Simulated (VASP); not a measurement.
Crystal: NbRh.

```
Rh Nb
1.0
     2.84200    0.00000    0.00000
     0.00000    2.84200    0.00000
     0.00000    0.00000    3.80900
Rh Nb
1 1
Direct
  0.50000 0.50000 0.50000
  0.00000 0.00000 0.00000
```

- Program: VASP 6.6.1
- Task: single point
- Functional: PBEsol
- Potentials or basis: VASP PAW PBE potentials, release 64 (Rh_pv, Nb_sv)
- Cutoff: 520 eV
- k mesh: 9 × 9 × 7
- Occupations: fermi-dirac, width 0.05 eV
- Spin: no spin polarisation

On this cell: pressure -1.3 GPa; largest force under 0.003 eV/Å; band gap on the k mesh none (metal or under the smearing width).

The same run follows on a disturbed copy (atoms moved at random, drawn with an rms of 0.05 Å):

```
Rh Nb
1.0
     2.84200    0.00000    0.00000
     0.00000    2.84200    0.00000
     0.00000    0.00000    3.80900
Rh Nb
1 1
Direct
  0.49796 0.49400 0.50008
  0.99886 0.01433 0.98273
```

What does the disturbed cell give?

The energy (extrapolated to zero smearing) moves by +12.5 meV/atom; pressure -0.6 GPa; largest force 0.602 eV/Å; band gap on the k mesh none (metal or under the smearing width).

Forces in eV/Å, atoms in the order of the input:
```
Rh   0.012  0.257 -0.545
Nb  -0.012 -0.257  0.545
```

Stress tensor (GPa, compression positive):
```
-1.70  0.00 -0.02
 0.00 -1.79 -0.55
-0.02 -0.55  1.58
```

Caveats: the PAW data sets were made with another functional, which shifts forces and pressure a little.

Timing: of two timed runs behind this (PBEsol single point; inputs of 2 atoms), the shorter needed 39 s of wall time and the longer 2.7 min, on one MPI rank of AMD EPYC 7R13 (Zen 3). Launch command: `mpirun -np 1 vasp_std > vasp.out`. The hosts were shared, so the times are rough.
